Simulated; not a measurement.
# SiO2: ¹⁷O NMR of the central transition

Cell: a COD entry (perhaps calculated rather than measured), its atoms then relaxed with PBE in this cell.

```
Si O
1.0
     7.09000    0.00000    0.00000
     0.00000    7.22000    0.00000
     0.00000    0.00000    7.30000
Si O
8 16
Direct
  0.50014 0.49964 0.46047
  0.99986 0.50036 0.96047
  0.49986 0.99964 0.03953
  0.00014 0.00036 0.53953
  0.70823 0.75035 0.74955
  0.79177 0.24965 0.24955
  0.29177 0.25035 0.75045
  0.20823 0.74965 0.25045
  0.57682 0.67010 0.58529
  0.92318 0.32990 0.08529
  0.42318 0.17010 0.91471
  0.07682 0.82990 0.41471
  0.16572 0.08022 0.67152
  0.33428 0.91978 0.17152
  0.83428 0.58022 0.82848
  0.66572 0.41978 0.32848
  0.07563 0.66999 0.08678
  0.42437 0.33001 0.58678
  0.92437 0.16999 0.41322
  0.57563 0.83001 0.91322
  0.66630 0.07890 0.17097
  0.83370 0.92110 0.67097
  0.33370 0.57890 0.32903
  0.16630 0.42110 0.82903
```

Sites (sets of like atoms) are named by element and the number of their first atom in this list.

All values are calculated (DFT, PBE, plane waves and PAW, scalar-relativistic, 420 eV cutoff, Γ-centred 3×3×3 k-points, Fermi–Dirac smearing 0.02 eV), not measured.

¹⁷O has I = 5/2 and Q = -25.58 mb (Pyykkö 2018); at 11.7 T its Larmor frequency is ν₀ = 67.6 MHz. Only the quadrupole interaction is simulated: positions count from each site's isotropic chemical shift, and J coupling is left out, as are shift anisotropy and dipolar coupling, which fast spinning averages.

Problem. Simulate the second-order pattern (fast magic-angle spinning, Gaussian broadening 0.3 kHz) of site O21 (2 Si at 1.62–1.63 Å, angle 151°).

Solution. The calculation gives C_Q = -6.21 MHz and η = 0.12, so ν_Q = 0.932 MHz and the centre of gravity lies at -51.0 ppm (-3.44 kHz).

offset (kHz), height and a bar:
```
   -8.980          0 
   -8.761          1 
   -8.543          4 #
   -8.324          6 ##
   -8.105          6 ##
   -7.886          6 ##
   -7.667          6 ##
   -7.449          7 ##
   -7.230          7 ##
   -7.011          7 ##
   -6.792          7 ##
   -6.573          7 ##
   -6.355          7 ##
   -6.136          8 ##
   -5.917          9 ###
   -5.698         24 #######
   -5.479         52 ################
   -5.261         76 #######################
   -5.042         81 ########################
   -4.823         64 ###################
   -4.604         54 ################
   -4.385         50 ###############
   -4.167         47 ##############
   -3.948         45 ##############
   -3.729         45 #############
   -3.510         44 #############
   -3.292         45 #############
   -3.073         46 ##############
   -2.854         47 ##############
   -2.635         49 ###############
   -2.416         52 ################
   -2.198         57 #################
   -1.979         65 ###################
   -1.760         82 #########################
   -1.541        100 ##############################
   -1.322         85 #########################
   -1.104         61 ##################
   -0.885         22 #######
   -0.666          2 
   -0.447          0
```

At O21 V_zz runs parallel to the line that joins its two neighbours (within 2°).

The database positions were far from equilibrium, so the relaxed structure may not be the compound's real one.

A run of the calculation behind this (24 atoms in its input) took 2.5 min on one thread of Intel Xeon 6975P-C (Granite Rapids). Launch command: `dft run input.yaml --threads 1 --pin off --max-ram 3072MiB --backend cpu --events-out ev --progress --plain --runs-dir out`. The host was shared, and the program was a development build.
